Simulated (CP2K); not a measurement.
# Na2Te (Fm-3m) in CP2K: further runs, part 2 of 2

CP2K 2026.2. Earlier steps stand in the parts before.

### 3 Band structure, TB-mBJ

na2te_bands.inp reads:

```
&GLOBAL
  PROJECT na2te_bands
  RUN_TYPE ENERGY
  PRINT_LEVEL LOW
&END GLOBAL
&FORCE_EVAL
  METHOD QS
  &DFT
    BASIS_SET_FILE_NAME BASIS_MOLOPT_UZH
    POTENTIAL_FILE_NAME POTENTIAL_UZH
    &MGRID
      CUTOFF 1400
      REL_CUTOFF 60
      NGRIDS 5
    &END MGRID
    &QS
      METHOD GPW
      EPS_DEFAULT 1.0E-9
    &END QS
    &KPOINTS
      SCHEME MONKHORST-PACK 6 6 6
      GAMMA_CENTERED T
      SYMMETRY T
      SYMMETRY_BACKEND SPGLIB
    &END KPOINTS
    &SCF
      SCF_GUESS ATOMIC
      EPS_SCF 1.0E-6
      MAX_SCF 100
      ADDED_MOS 12
      CHOLESKY OFF
      EPS_EIGVAL 1.0E-7
      &DIAGONALIZATION ON
        ALGORITHM STANDARD
      &END DIAGONALIZATION
      &MIXING ON
        METHOD BROYDEN_MIXING
        ALPHA 0.4
        BETA 1.5
        NBUFFER 8
      &END MIXING
      &SMEAR ON
        METHOD FERMI_DIRAC
        ELECTRONIC_TEMPERATURE [K] 580.226
      &END SMEAR
    &END SCF
    &XC
      &XC_FUNCTIONAL
        &MGGA_X_TB09
        &END MGGA_X_TB09
        &LDA_C_PW
        &END LDA_C_PW
      &END XC_FUNCTIONAL
    &END XC
    &PRINT
      &KPOINTS ON
      &END KPOINTS
      &MULLIKEN ON
      &END MULLIKEN
      &MO ON
        ENERGIES T
        OCCUPATION_NUMBERS T
        &EACH
          QS_SCF 0
        &END EACH
        ADD_LAST NUMERIC
      &END MO
      &BAND_STRUCTURE
        FILE_NAME bands.bs
        ADDED_MOS 6
        &KPOINT_SET
          UNITS B_VECTOR
          NPOINTS 10
          SPECIAL_POINT GAMMA 0.00000000 0.00000000 0.00000000
          SPECIAL_POINT X 0.50000000 0.00000000 0.50000000
          SPECIAL_POINT W 0.50000000 0.25000000 0.75000000
          SPECIAL_POINT K 0.37500000 0.37500000 0.75000000
          SPECIAL_POINT GAMMA 0.00000000 0.00000000 0.00000000
          SPECIAL_POINT L 0.50000000 0.50000000 0.50000000
          SPECIAL_POINT U 0.62500000 0.25000000 0.62500000
          SPECIAL_POINT W 0.50000000 0.25000000 0.75000000
          SPECIAL_POINT L 0.50000000 0.50000000 0.50000000
          SPECIAL_POINT K 0.37500000 0.37500000 0.75000000
        &END KPOINT_SET
        &KPOINT_SET
          UNITS B_VECTOR
          NPOINTS 10
          SPECIAL_POINT U 0.62500000 0.25000000 0.62500000
          SPECIAL_POINT X 0.50000000 0.00000000 0.50000000
        &END KPOINT_SET
      &END BAND_STRUCTURE
    &END PRINT
  &END DFT
  &SUBSYS
    &CELL
      A 5.1717789976 0.0000000000 0.0000000000
      B 2.5858894988 4.4788919947 0.0000000000
      C 2.5858894988 1.4929639982 4.2227398689
      PERIODIC XYZ
    &END CELL
    &COORD
      SCALED
      Te  0.0000000000 0.0000000000 0.0000000000
      Na  0.7500000000 0.7500000000 0.7500000000
      Na  0.2500000000 0.2500000000 0.2500000000
    &END COORD
    &KIND Te
      BASIS_SET TZVP-MOLOPT-PBE-GTH-q6
      POTENTIAL GTH-PBE-q6
    &END KIND
    &KIND Na
      BASIS_SET TZVP-MOLOPT-PBE-GTH-q9
      POTENTIAL GTH-PBE-q9
    &END KIND
    &PRINT
      &ATOMIC_COORDINATES ON
      &END ATOMIC_COORDINATES
      &CELL ON
      &END CELL
    &END PRINT
  &END SUBSYS
  &PRINT
    &FORCES ON
    &END FORCES
  &END PRINT
&END FORCE_EVAL
```

Potentials or basis: POTENTIAL_UZH Te GTH-PBE-q6, Na GTH-PBE-q9; TZVP-MOLOPT-PBE-GTH basis.

Launch:

```console
OMP_NUM_THREADS=1 cp2k.psmp -i na2te_bands.inp -o na2te_bands.out
```

na2te_bands.out:

```text

 CP2K| version string:                                       CP2K version 2026.2
 CP2K| Input file name                                           na2te_bands.inp

 GLOBAL| Force Environment number                                              1
 GLOBAL| Basis set file name                                    BASIS_MOLOPT_UZH
 GLOBAL| Potential file name                                       POTENTIAL_UZH
 GLOBAL| MM Potential file name                                     MM_POTENTIAL
 GLOBAL| Coordinate file name                                      __STD_INPUT__
 GLOBAL| Method name                                                        CP2K
 GLOBAL| Project name                                                na2te_bands
 GLOBAL| Run type                                                         ENERGY
 GLOBAL| FFT library                                                       FFTW3
 GLOBAL| Diagonalization library                                       ScaLAPACK
 GLOBAL| Cholesky decomposition library                                ScaLAPACK
 GLOBAL| DGEMM library                                                      BLAS
 GLOBAL| Direct generalized diagonalization requested                          F
 GLOBAL| Matrix multiplication library                                 ScaLAPACK
 GLOBAL| Global print level                                                  LOW
 GLOBAL| Total number of message passing processes                             1
 GLOBAL| Number of threads for this process                                    1
 GLOBAL| CPU model name                                 Intel(R) Xeon(R) 6975P-C

 CELL| Volume [angstrom^3]:                                            97.814869
 CELL| Vector a [angstrom]:       5.172     0.000     0.000   |a| =     5.171779
 CELL| Vector b [angstrom]:       2.586     4.479     0.000   |b| =     5.171779
 CELL| Vector c [angstrom]:       2.586     1.493     4.223   |c| =     5.171779
 CELL| Angle (b,c), alpha [degree]:                                    60.000000
 CELL| Angle (a,c), beta  [degree]:                                    60.000000
 CELL| Angle (a,b), gamma [degree]:                                    60.000000
 CELL| Numerically orthorhombic:                                              NO
 CELL| Periodicity                                                           XYZ

 CELL_REF| Volume [angstrom^3]:                                        97.814869
 CELL_REF| Vector a [angstrom     5.172     0.000     0.000   |a| =     5.171779
 CELL_REF| Vector b [angstrom     2.586     4.479     0.000   |b| =     5.171779
 CELL_REF| Vector c [angstrom     2.586     1.493     4.223   |c| =     5.171779
 CELL_REF| Angle (b,c), alpha [degree]:                                60.000000
 CELL_REF| Angle (a,c), beta  [degree]:                                60.000000
 CELL_REF| Angle (a,b), gamma [degree]:                                60.000000
 CELL_REF| Numerically orthorhombic:                                          NO
 CELL_REF| Periodicity                                                       XYZ
[... 9 lines left out ...]
 TOTAL NUMBERS AND MAXIMUM NUMBERS

  Total number of            - Atomic kinds:                                   2
                             - Atoms:                                          3
                             - Shell sets:                                     3
                             - Shells:                                        19
                             - Primitive Cartesian functions:                 18
                             - Cartesian basis functions:                     38
                             - Spherical basis functions:                     37

  Maximum angular momentum of- Orbital basis functions:                        2
                             - Local part of the GTH pseudopotential:          2
                             - Non-local part of the GTH pseudopotential:      4

 MODULE QUICKSTEP: ATOMIC COORDINATES IN ANGSTROM

   Atom Kind Element         X             Y             Z       Z(eff)     Mass
[... 76 lines left out ...]
     5 Broy./Diag. 0.40E+00    5.8     0.04646550       -89.2531098136 -8.54E-02
     6 Broy./Diag. 0.40E+00    4.7     0.03664122       -89.3023383464 -4.92E-02
     7 Broy./Diag. 0.40E+00    4.3     0.02070663       -89.2527401417  4.96E-02
     8 Broy./Diag. 0.40E+00    4.3     0.01259792       -89.3157117812 -6.30E-02
     9 Broy./Diag. 0.40E+00    4.0     0.01371616       -89.3046090146  1.11E-02
    10 Broy./Diag. 0.40E+00    4.1     0.01434046       -89.3119086315 -7.30E-03
    11 Broy./Diag. 0.40E+00    4.0     0.00198355       -89.2832677236  2.86E-02
[... 7 lines left out ...]
    19 Broy./Diag. 0.40E+00    4.2     0.00029406       -89.2911610613  5.84E-04
    20 Broy./Diag. 0.40E+00    4.8     0.00016230       -89.2913206916 -1.60E-04
    21 Broy./Diag. 0.40E+00    5.1     0.00012182       -89.2911597674  1.61E-04
    22 Broy./Diag. 0.40E+00    6.5     0.00005964       -89.2912786743 -1.19E-04
    23 Broy./Diag. 0.40E+00    4.9     0.00003606       -89.2912478431  3.08E-05
    24 Broy./Diag. 0.40E+00    4.3     0.00001430       -89.2912900073 -4.22E-05
    25 Broy./Diag. 0.40E+00    4.4     0.00000841       -89.2912837857  6.22E-06
    26 Broy./Diag. 0.40E+00    4.7     0.00000479       -89.2912911562 -7.37E-06
    27 Broy./Diag. 0.40E+00    5.5     0.00000111       -89.2912854368  5.72E-06
    28 Broy./Diag. 0.40E+00    4.3     0.00000066       -89.2912853274  1.09E-07

  *** SCF run converged in    28 steps ***

  Electronic density on regular grids:        -23.9999997505        0.0000002495
  Core density on regular grids:               23.9999999832       -0.0000000168
  Total charge density on r-space grids:        0.0000002327
  Total charge density g-space grids:           0.0000002327

  Overlap energy of the core charge distribution:               0.00000000000000
  Self energy of the core charge distribution:               -213.82867131016087
  Core Hamiltonian energy:                                     64.88315750087419
  Hartree energy:                                              61.13614050120078
  Exchange-correlation energy:                                 -1.48191201930028
  Electronic entropic energy:                                  -0.00000000000015
  Fermi energy:                                                 0.05850749424999

  Total energy:                                               -89.29128532738636
  Total energy (extrapolated to T->0):                        -89.29128532738629

 MO| EIGENVALUES AND OCCUPATION NUMBERS FOR K POINT 1
 MO|
 MO|  Index      Eigenvalue [a.u.]        Eigenvalue [eV]             Occupation
 MO|      1              -1.937202             -52.713961               2.000000
 MO|      2              -1.937062             -52.710129               2.000000
 MO|      3              -0.848281             -23.082903               2.000000
 MO|      4              -0.848193             -23.080498               2.000000
 MO|      5              -0.848193             -23.080497               2.000000
 MO|      6              -0.847939             -23.073603               2.000000
[... 316 lines left out ...]
 MO|     23               0.685607              18.656306               0.000000
 MO|     24               0.692881              18.854241               0.000000
 MO| Sum:                                                              24.000000
 MO| E(Fermi):            0.058507 a.u.          1.592070 eV
 MO| Band gap:            0.184773 a.u.          5.027928 eV

 MO| EIGENVALUES AND OCCUPATION NUMBERS FOR K POINT 12
 MO|
 MO|  Index      Eigenvalue [a.u.]        Eigenvalue [eV]             Occupation
 MO|      1              -1.937652             -52.726198               2.000000
 MO|      2              -1.937064             -52.710181               2.000000
 MO|      3              -0.848327             -23.084160               2.000000
 MO|      4              -0.848301             -23.083442               2.000000
 MO|      5              -0.848301             -23.083441               2.000000
 MO|      6              -0.847785             -23.069402               2.000000
[... 76 lines left out ...]
 MO|     23               0.558676              15.202353               0.000000
 MO|     24               0.682329              18.567126               0.000000
 MO| Sum:                                                              24.000000
 MO| E(Fermi):            0.058507 a.u.          1.592070 eV

 [... the levels of further k-points ...]

 !-----------------------------------------------------------------------------!
                     Mulliken Population Analysis

 #  Atom  Element  Kind  Atomic population                           Net charge
       1     Te       1          7.478372                             -1.478372
       2     Na       2          8.260812                              0.739188
       3     Na       2          8.260816                              0.739184
 # Total charge                             24.000000                  0.000000

 !-----------------------------------------------------------------------------!

 KPOINTS| Band Structure Calculation
 KPOINTS| Number of k-point sets                                               2
 KPOINTS| Number of added MOs/bands                                            6
 KPOINTS| Number of k-points in set    1                                      91
 KPOINTS| In units of b-vector [2pi/Bohr]
 KPOINTS| Special point     1       GAMMA     0.000000     0.000000     0.000000
 KPOINTS| Special point     2           X     0.500000     0.000000     0.500000
 KPOINTS| Special point     3           W     0.500000     0.250000     0.750000
 KPOINTS| Special point     4           K     0.375000     0.375000     0.750000
 KPOINTS| Special point     5       GAMMA     0.000000     0.000000     0.000000
 KPOINTS| Special point     6           L     0.500000     0.500000     0.500000
 KPOINTS| Special point     7           U     0.625000     0.250000     0.625000
 KPOINTS| Special point     8           W     0.500000     0.250000     0.750000
 KPOINTS| Special point     9           L     0.500000     0.500000     0.500000
 KPOINTS| Special point    10           K     0.375000     0.375000     0.750000
 KPOINTS| Number of k-points in set    2                                      11
 KPOINTS| In units of b-vector [2pi/Bohr]
 KPOINTS| Special point     1           U     0.625000     0.250000     0.625000
 KPOINTS| Special point     2           X     0.500000     0.000000     0.500000

 ENERGY| Total FORCE_EVAL ( QS ) energy [hartree]            -89.291285327386362
```

Run time: 2.2 min. Hardware: 1 thread of Intel Xeon 6975P-C (Granite Rapids), shared host; peak memory 1.4 GiB.

Results:

| Item | Value |
| --- | --- |
| Band gap on the k mesh | 2.49 eV, direct |
| Band gap along the path | 2.49 eV, direct |
| Mulliken charges | Te -1.48; Na +0.74 e |

Levels at the corners of the path, in eV from the valence-band top:
```
point  band 8  band 9  band 10  band 11  band 12  band 13  band 14  band 15  band 16  band 17
    Γ  -23.43   -8.96     0.00     0.00     0.00     2.49     6.15     6.15     6.15     9.95
    X  -23.43   -8.65    -1.60    -0.56    -0.56     3.68     4.51     8.13     9.36     9.36
    W  -23.43   -8.65    -1.15    -1.15    -0.67     4.82     6.25     6.25     6.39    10.37
    K  -23.43   -8.66    -1.36    -1.04    -0.44     4.23     5.52     7.22     8.09     8.32
    Γ  -23.43   -8.96     0.00     0.00     0.00     2.49     6.15     6.15     6.15     9.95
    L  -23.44   -8.73    -1.71    -0.18    -0.18     3.81     6.31     6.31     6.87    10.73
    U  -23.43   -8.66    -1.36    -1.04    -0.44     4.23     5.52     7.22     8.09     8.32
    W  -23.43   -8.65    -1.15    -1.15    -0.67     4.82     6.25     6.25     6.39    10.37
    L  -23.44   -8.73    -1.71    -0.18    -0.18     3.81     6.31     6.31     6.87    10.73
    K  -23.43   -8.66    -1.36    -1.04    -0.44     4.23     5.52     7.22     8.09     8.32
    U  -23.43   -8.66    -1.36    -1.04    -0.44     4.23     5.52     7.22     8.09     8.32
    X  -23.43   -8.65    -1.60    -0.56    -0.56     3.68     4.51     8.13     9.36     9.36
```

Caveat: Mulliken charges move with the basis; this is a model potential without an energy functional, so only levels have meaning; spin-orbit coupling is left out, which moves the levels of the heavy elements; the basis of atomic orbitals isn't converged, which shifts pressures, moduli and gaps.
